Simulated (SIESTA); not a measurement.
**AgPd: equation of state with PBEsol**

Crystal: AgPd.

```
Ag Pd
1.0
     2.81408    0.00000    0.00000
    -1.40704    2.43707    0.00000
     0.00000    0.00000    4.67899
Ag Pd
1 1
Direct
  0.00000 0.00000 0.50000
  0.66667 0.33333 0.00000
```

The cell comes from a database or a generator and needn't be the stable form of this composition.

```yaml
Program: SIESTA 5.4.2
Task: equation of state
Functional: PBEsol
Potentials_or_basis: PseudoDojo 0.4 standard (PBEsol files)
Basis: DZP (energy shift 0.003 Ry; two zetas on semicore shells)
Grid_cutoff: 800 Ry
Energy_shift: 0.003 Ry
k_mesh: 11 × 11 × 6
Occupations: fermi-dirac, width 0.05 eV
Spin: no spin polarisation
```

```yaml
Equilibrium_volume: 15.63 Å³/atom
Bulk_modulus_at_fixed_shape_and_positions: 154 GPa
Pressure_derivative_of_the_bulk_modulus: 5.4
```

Energy against volume, from the lowest point:
```csv
volume (Å³/atom),energy (meV/atom)
15.082,9.90
15.403,1.44
15.724,0.00
16.044,4.58
16.365,14.64
16.686,29.32
17.007,48.12
```

All runs of the series together: 7.5 min on 1 thread of Arm Neoverse V2, on a shared host.

Caveat: short orbitals over semicore shells can move pressures by several GPa; the cell was scaled at fixed shape and fractional positions, which overstates the stiffness of a crystal with free parameters, most of all of layers and chains; the basis of atomic orbitals isn't converged, which shifts pressures, moduli and gaps.
